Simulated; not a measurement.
## CdAg: strain energy, fitted

CdAg, Pm-3m, a = 3.388 Å. The structure is a COD entry; whether it is the stable form wasn't checked. The program: PBE, PAW, 420 eV, Γ-centred 12×12×12 mesh on 2 atoms, Gaussian smearing 0.10 eV; no spin polarisation. Series: strain along c alone, the other axes held, atoms fixed by symmetry; x is the strain in per cent. y is the free energy over the unstrained cell, V0 = 19.443 Å³/atom.

```tsv
x (%)	y (meV/atom)
-6.0	?
-4.0	9.03
-2.0	2.38
0.0	0.00
2.0	1.97
4.0	7.45
6.0	16.19
```

Task: Fit y = c2 x² + c3 x³ to the other rows, turn c2 into a modulus, and predict the missing energy.

Result: Least squares on the rows shown. y = 0.51890 x² − 0.011683 x³. In eV per unit strain² c2 is 5.189; this is C33 with relaxed ions (E = ½ C33 V0 ε²): 2 × 5.189 × 160.2 / (19.443) = 86 GPa. At x = -6.0 the fit asked for gives 21.20 meV/atom. The run gave 19.74 meV/atom, so the fit is 1.46 meV/atom too high, 7.4 % of the span of the series, against an rms of 0.11 meV/atom on the fitted rows. The row lies outside the fitted range. With a term in x⁴ added, a fit to the same known rows predicts 21.42 meV/atom, no real gain.

Cost: 7 of the runs behind this (PBE single point; inputs of 2 atoms) needed 3.6 to 11 s of wall time each (median 9.4 s), on one thread (processor not recorded). The program was a development build.
